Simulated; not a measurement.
# Stress against strain in Zr

```
CELL_PARAMETERS angstrom
-1.81000 1.81000 1.81000
1.81000 -1.81000 1.81000
1.81000 1.81000 -1.81000
ATOMIC_POSITIONS crystal
Zr 0.00000 0.00000 0.00000
```

The cell comes from COD entry 9008559, which wasn't checked; take it as a given geometry.

The calculation used an electronic-structure code, DFT, LDA, all-electron LAPW, scalar-relativistic.

The runs use a Γ-centred 16×16×16 k mesh, Fermi–Dirac smearing of 0.03 eV, basis error target 0.5 meV/atom, no spin polarisation.

The strain is applied along the Cartesian axes of the cell as listed (the other components stay zero). Fractional coordinates are held (clamped ions).

σ is the change of stress from the unstrained cell, whose pressure is -9.53 GPa (positive in compression); in σ tension is positive, so slopes are stress–strain coefficients at that pressure. In a metal the k mesh adds noise.

Only quantities that a quadratic follows smoothly over the whole series are listed; rougher ones are left out.

| εxx = εyy | σzz (GPa) | σxx (GPa) |
| --- | --- | --- |
| -0.0200 | -3.11 | -2.78 |
| -0.0100 | -1.53 | -1.31 |
| 0.0000 | 0.00 | 0.00 |
| 0.0200 | 2.80 | 2.26 |

**Question.** Fit the series and read off the stiffness at zero strain.

**Answer.** Least-squares fits y = p0 + p1 x + p2 x² to the rows give σzz (GPa): p1 = 148, p2 = -370; σxx (GPa): p1 = 126, p2 = -660. So 2 C12 = 148 GPa and C11 + C12 = 126 GPa.

**Question.** One run, at εxx = εyy = 0.0100, is withheld. Predict its row.

**Answer.** The fits give 1.43, 1.20; the run gave 1.44, 1.18.

Run times: 5 timed runs behind this needed 9.6 to 27 s of wall time each (median 24 s), on one thread of Arm Neoverse V2 or Intel Xeon Platinum 8488C (Sapphire Rapids). Launch command: `dft run input.yaml --threads 1 --pin off --max-ram 3072MiB --backend cpu --events-out ev --progress --plain --runs-dir out`. The hosts were shared with other jobs. The program was a development build.
